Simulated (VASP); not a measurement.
# BeSe: convergence, self-consistent run

BeSe, F-43m (no. 216), 2 atoms in the cell. PBE0; PAW potentials Se, Be (PBE set). VASP 6.6.1.

Wanted: energy within 0.2 meV/atom; levels at the zone centre within 0.003 eV.

What the run is for: comparing ways to start; Accuracy asked: tight.

Levels at the zone centre: counted from the valence top at that point.

POSCAR:
```
BeSe
1.0
    0.0000000000      2.5350000000      2.5350000000
    2.5350000000      0.0000000000      2.5350000000
    2.5350000000      2.5350000000      0.0000000000
Se Be
1 1
Direct
    0.7500000000      0.7500000000      0.7500000000
    0.0000000000      0.0000000000      0.0000000000
```

## How the run starts (with a second run first, the time holds both)

| How the run starts (with a second run first, the time holds both) | Energy less reference (meV/atom) | Levels at the zone centre, largest deviation (eV) | Time (s) |
|---|---|---|---|
| from scratch: 19 SCF iterations | 0.00 | 0.0000 | 467 |
| PBE orbitals (WAVECAR): 11 + 9 SCF iterations | 0.00 | 0.0006 | 307 |
| PBE density (CHGCAR): 11 + 13 SCF iterations | 0.00 | 0.0008 | 398 |
| loose PBE orbitals: 9 + 9 SCF iterations | 0.00 | 0.0006 | 327 |
| coarse exchange grid first: 11 + 5 + 5 SCF iterations | 0.00 | 0.0003 | 216 |

## Question

For each series: keep the first row unless others stay within half of the tolerance and take at least 30 % less time, and then take the fastest.

## Answer

- How the run starts (with a second run first, the time holds both): coarse exchange grid first: 11 + 5 + 5 SCF iterations

## All choices together

| Input | Energy less reference (meV/atom) | Levels at the zone centre, largest deviation (eV) | Time (s) |
|---|---|---|---|
| chosen settings | 0.00 | 0.0003 | 216 |
| reference settings throughout | 0.00 | 0.0000 | 467 |

The tolerance is met.

Values of the reference run: Levels at the zone centre: 0, 0, 6.505 eV from the valence top at Gamma.

## The input

INCAR.step1:
```
ALGO = Normal ; EDIFF = 1E-5
EFERMI = MIDGAP ; ENCUT = 400
GGA = PE ; GGA_COMPAT = F
ISIF = 2 ; ISMEAR = 0
LASPH = T ; LCHARG = T
LREAL = F ; LWAVE = T
NELM = 120 ; PREC = Accurate
SIGMA = 0.03
```

INCAR.step2, as INCAR.step1 but for:
```
- EDIFF = 1E-5
+ AEXX = 0.25
+ EDIFF = 1E-4
+ ISTART = 1
+ LHFCALC = T
+ NKRED = 2
+ PRECFOCK = Fast
```

INCAR.step3, as INCAR.step2 but for:
```
- EDIFF = 1E-4
- LCHARG = T
- LWAVE = T
- NKRED = 2
- PRECFOCK = Fast
+ EDIFF = 1E-6
+ LCHARG = F
+ LWAVE = F
+ PRECFOCK = Normal
```

KPOINTS:
```
k-points
0
Gamma
  6 6 6
```

Commands (each step's output is kept before the next begins):
```
cat potpaw_PBE.64/Se/POTCAR potpaw_PBE.64/Be/POTCAR > POTCAR
cp INCAR.step1 INCAR
mpirun -np 1 vasp_std > vasp.out
cp INCAR.step2 INCAR
mpirun -np 1 vasp_std > vasp.out
cp INCAR.step3 INCAR
mpirun -np 1 vasp_std > vasp.out
```

The chosen input took VASP 6.6.1 216 s on 1 core (Intel Xeon Platinum 8488C (Sapphire Rapids)), a shared host.
